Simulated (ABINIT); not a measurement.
Runs of ABINIT 10.8.3 (patched build) on SnS2 (Berndtite-2T). The structure is trigonal, space group P-3m1 (No. 164). The conventional cell has a = 3.639 Å, b = 3.639 Å, c = 5.868 Å, α = 90.00°, β = 90.00°, γ = 120.00°. Around Sn (site symmetry -3m) lie 6 S at 2.56 Å. S (site symmetry 3m) has 3 Sn at 2.56 Å as nearest neighbours. 

```csv
task,level,potentials or basis,k mesh,mesh quality,gap on the mesh (eV),largest force (eV/Å)
band structure,rPW86PBE,JTH PAW PBE v2.0 sp,8 × 8 × 5,not flagged,1.39,0.64
band structure,HCTH407,JTH PAW PBE v2.0 sp,8 × 8 × 5,not flagged,1.55,(a)
band structure,LDA-Teter,JTH PAW LDA v2.0 sp,8 × 8 × 5,not flagged,(c),0.10
band structure,revPBE,JTH PAW PBE v2.0 sp,8 × 8 × 5,not flagged,1.46,(d)
single point,LDA,JTH PAW LDA v2.0,6 × 6 × 4,not flagged,1.28,-
single point,PBE,JTH PAW PBE v2.0,3 × 3 × 2,coarse,1.89,0.16
band structure,LDA-Teter,JTH PAW LDA v2.0,8 × 8 × 5,not flagged,1.28,0.01
band structure,PW91,JTH PAW PBE v2.0,8 × 8 × 5,not flagged,1.44,(b)
```

Alike in all rows: no spin polarisation; cell as given; cutoff (eV) 544; smearing fermi-dirac 0.05 eV.

**Question.** Estimate the missing entries.

**Answer.** (a) 0.17; (b) 0.25; (c) 1.22; (d) 0.35.

Caveats: some runs use coarse meshes; spin-orbit coupling is left out, which moves the levels of the heavy elements; an odd mesh through Γ misses points on the zone boundary, where band edges often lie (some runs); the PAW data sets were made with another functional, which shifts forces and pressure a little (some runs); this set keeps more shells in the core, which shifts pressures and gaps (some runs).

A k mesh can miss the band edges, and the runs leave out spin-orbit coupling on Sn.

The runs don't all hold the same shells in valence.

Wall times with 3 atoms in the input: PBE single point, 11 s; LDA single point, 24 s; rPW86PBE band structure, 45 s; revPBE band structure, 58 s; LDA-Teter band structure (2 runs), 54 to 64 s each; HCTH407 band structure, 65 s; PW91 band structure, 1.8 min. They ran on one thread of AMD EPYC 9R14 (Zen 4) or Arm Neoverse V1. Launch command: `abinit run.abi > log 2>&1`. This isn't a like-for-like benchmark. The hosts were shared with other jobs, which can slow a run.
